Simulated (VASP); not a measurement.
Here is a VASP 6.6.1 calculation.

The input INCAR:

```
SYSTEM = LiPd
PREC     = Accurate       ! precision mode
ENCUT    = 520            ! plane-wave cutoff, eV
EDIFF    = 1E-6           ! SCF threshold, eV
ISMEAR   = 0              ! smearing method
SIGMA    = 0.1            ! smearing width, eV
LREAL    = .False.        ! projectors in reciprocal space
LASPH    = .True.         ! aspherical terms in the spheres
NELM     = 80             ! most SCF steps
ALGO     = Normal         ! electronic algorithm
ISIF     = 2              ! what is computed and relaxed
LWAVE    = .False.        ! write WAVECAR
LCHARG   = .True.         ! write CHGCAR
LELF     = .True.         ! ELF
LVHAR    = .True.       
NBANDS   = 14             ! bands
```

The input KPOINTS:

```
Automatic mesh
0
Gamma
  14 14 14
  0 0 0
```

POSCAR

```
LiPd
1.0
    2.8938062613      0.0000000000      0.0000000000
    0.0000000000      2.8938062613      0.0000000000
    0.0000000000      0.0000000000      2.8938062613
Li Pd
1 1
Direct
    0.0000000000      0.0000000000      0.0000000000
    0.5000000000      0.5000000000      0.5000000000
```

Potentials or basis: VASP PAW LDA potentials, release 64 (Li_sv, Pd).

Run with:

```console
$ cat potpaw_LDA.64/Li_sv/POTCAR potpaw_LDA.64/Pd/POTCAR > POTCAR
$ mpirun -np 1 vasp_std > vasp.out
```

Q: What does it give for the band gap on the k mesh?

A: None (metal or under the smearing width).

The LDA single point behind this (2 atoms in its input) took 17 s of wall time on one MPI rank of AMD EPYC 9R45 (Zen 5). The host was shared, so the time is rough.
